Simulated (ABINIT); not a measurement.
Runs of ABINIT 10.8.3 (patched build) on TiRu. Symmetry: Pm-3m, No. 221, cubic system. The conventional cell has a = 3.067 Å, b = 3.067 Å, c = 3.067 Å, α = 90.00°, β = 90.00°, γ = 90.00°. Ru (site symmetry m-3m) has 8 Ti at 2.66 Å as nearest neighbours. Around Ti (site symmetry m-3m) lie 8 Ru at 2.66 Å. 

```csv
task,potentials or basis,cell,k mesh,cutoff (eV),smearing,cutoff smearing ecutsm (Ha),stop of the response cycle (tolvrs),acoustic sum rule (asr),cell freedom (optcell),optimiser (ionmov),gap on the mesh (eV),pressure (GPa)
phonons,SPMS NC PBE v1.0,cell relaxed at zero pressure by an earlier run,12 × 12 × 12,816,fermi-dirac 0.2 eV,0.5,1e-08,1,-,-,none,(a)
relaxation of cell and atoms,JTH PAW PBE v2.0,relaxed,7 × 7 × 7,408,fermi-dirac 0.05 eV,0.5,-,-,2,2,none,0.0
single point,SPMS NC PBE v1.0,cell relaxed,7 × 7 × 7,816,fermi-dirac 0.05 eV,-,-,-,-,-,none,0.0
phonons,JTH PAW PBE v2.0,cell relaxed at zero pressure by an earlier run,12 × 12 × 12,408,cold (ABINIT) 0.136 eV,0.5,1e-08,2,-,-,none,-0.4
single point,JTH PAW PBE v2.0,cell relaxed,7 × 7 × 7,408,fermi-dirac 0.05 eV,-,-,-,-,-,none,-0.1
```

Alike in all rows: level PBE; no spin polarisation.

Problem. Fill in the values left out.

Solution. (a) -0.2.

A k mesh can miss the band edges, and the runs leave out spin-orbit coupling on Ru.

A gap of «none» marks a metal or a gap under the smearing width.

Wall time of the runs: PBE single point (2 runs, 2 atoms), 19 to 23 s each; PBE cell relaxation (2 atoms), 79 s; PBE phonon run (2 runs), 7.5 to 7.8 min each. They ran on one thread of AMD EPYC 7R43 (Zen 3) or Arm Neoverse V1. Each time covers all that its run computed. The hosts were shared with other jobs.
